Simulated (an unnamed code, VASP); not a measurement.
# One calculation of AlAs, two programs

Contents of INCAR:

```
SYSTEM = AlAs
PREC = Accurate ; ENCUT = 520
EDIFF = 1E-7 ; ISMEAR = 0
SIGMA = 0.02 ; LREAL = .FALSE.
LASPH = .TRUE. ; NELM = 100
ALGO = Normal ; ISIF = 2
LWAVE = .FALSE. ; LCHARG = .FALSE.
GGA = PE ; NBANDS = 16
```

File KPOINTS:

```
Automatic mesh
0
G
  9 9 4
  0 0 0
```

POSCAR

```
AlAs
1.0
    4.0947292828      0.0000000000      0.0000000000
   -2.0473646414      3.5461395805      0.0000000000
    0.0000000000      0.0000000000      7.1242232613
Al As
2 2
Direct
    0.3333333300      0.6666666700     -0.0084385839
    0.6666666700      0.3333333300      0.4915614161
    0.3333333300      0.6666666700      0.3844385839
    0.6666666700      0.3333333300      0.8844385839
```

Input for the unnamed code:

```yaml
crystal:
  lattice:
    - [4.0947292828, 0.0, 0.0]
    - [-2.0473646414, 3.5461395805, 0.0]
    - [0.0, 0.0, 7.1242232613]
  atoms:
    - { symbol: Al, position: [0.33333333, 0.66666667, -0.0084385839] }
    - { symbol: Al, position: [0.66666667, 0.33333333, 0.4915614161] }
    - { symbol: As, position: [0.33333333, 0.66666667, 0.3844385839] }
    - { symbol: As, position: [0.66666667, 0.33333333, 0.8844385839] }
basis:
  ecutwfc: 420
kpoints:
  mp_grid: { grid: [9, 9, 4] }
hamiltonian:
  xc: pbe
scf:
  occupations: { method: gaussian, width: 0.02 }
output:
  forces: true
  stress: true
  eigenvalues: true
```

Alike in both runs: task single point; functional PBE; k mesh 9 × 9 × 4; occupations gaussian, width 0.02 eV; no spin polarisation.

|  | VASP | unnamed code |
| --- | --- | --- |
| version | VASP 6.6.1 | unnamed code |
| potentials or method | VASP PAW PBE potentials, release 64 (Al, As) | scalar-relativistic, plane waves, PAW |
| plane-wave cutoff (eV) | 520 | 420 |
| valence electrons in the cell | 16 | 36 |

The unnamed code gave:

| Property | Result |
| --- | --- |
| gap on the k mesh at the Fermi level (eV) | 0.96 |
| least direct gap on the mesh (eV) | 0.96 |
| pressure (GPa) | -4.0 |
| largest component of the traceless stress (GPa) | 4.33 |
| rms of the force components (eV/Å) | 0.434 |

Task: Estimate VASP's values.

Result: gap on the k mesh at the Fermi level (eV): 0.96; least direct gap on the mesh (eV): 0.96; pressure (GPa): -3.9; largest component of the traceless stress (GPa): 4.39; rms of the force components (eV/Å): 0.439.

Atom by atom the forces differ by 0.005 eV/Å (rms over components). The functional is the same, so the differences come from potentials, cutoffs and numerics. The two sets of potentials don't hold the same shells in valence.

Cost of the runs:

- unnamed code: 8 s of wall time on 1 thread (processor not recorded), started by `dft run input.yaml --threads 1 --pin off --max-ram 1331MiB --backend cpu --events-out ev --progress --plain --runs-dir out`.

Each time is that of a single run on a host shared with other jobs, which can slow it. A time includes anything else that the run computed. The unnamed code was a development build. These times show the scale of the cost.
